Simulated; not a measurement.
# Stationary points along a deformation path in CaC₂

Theory: DFT r2SCAN, scalar-relativistic, plane waves, PAW. Cutoff 500 eV, Γ-centred 8×8×8 k-points, Gaussian smearing of 0.05 eV. No spin polarisation. Energies are free energies at this smearing, counted from the undisturbed cell; pressure is positive in compression.

The starting cell (relaxed at this level; it needn't be the usual structure):

```xyz
3
Lattice="-1.8891 2.4355 2.6649 1.8891 -2.4355 2.6649 1.8891 2.4355 -2.6649" Properties=species:S:1:pos:R:3 pbc="T T T"
Ca    0.0000    0.0000    0.0000
C     1.8891    1.8112    0.0000
C     0.0000    0.6243    2.6649
```

At fixed volume and fractional coordinates, lengths along (0.000, 0.000, 1.000) are scaled against those across it; ρ is that ratio over its starting value. V = 16.348 Å³/atom. Δσ is the stress along the axis less the mean stress across it (compression positive).

| ρ | ΔE (meV/atom) | Δσ (GPa) | space group |
| --- | --- | --- | --- |
| 0.850 | 172.7 | 33.04 | Immm |
| 0.920 | 43.1 | 15.59 | Immm |
| 1.000 | 0.0 | -0.01 | Immm |
| 1.100 | 52.2 | -15.87 | Immm |
| 1.200 | 187.3 | -29.81 | Immm |

Task: How does the stress give the slope of the energy, and where is the energy stationary?

Result: Along the path d ln(length) is 2/3 d ln ρ on the axis and −1/3 d ln ρ across it, so dE/d ln ρ = −(2/3) V Δσ: the energy falls with ρ where Δσ is positive. Δσ vanishes or changes sign at ρ = 1.000 (Immm), a minimum at 0.0 meV/atom. Pairs of stationary points between two samples would go unseen, and could change a minimum read from distant neighbours into a maximum.

Task: Integrate that slope from ρ = 1 to 0.850 by the trapezoid rule.

Result: With V/N in Å³ and 1 eV/Å³ = 160.2 GPa the slopes at ρ = 1.000, 0.920, 0.850 are 0, -1061, -2248 meV/atom per unit of ln ρ. The steps add 44.2 + 130.9 = 175.1 meV/atom, against 172.7 from the energies; the trapezoid rule misses the curvature of the slope within each step.

Forces appear on the atoms along this scan, and letting them relax would lower the energy and soften the response.

Timing: 5 of the runs behind this (r2SCAN single point; inputs of 3 atoms) took 8.4 to 13 s of wall time each (median 11 s), on one thread (processor not recorded). The program was a development build.
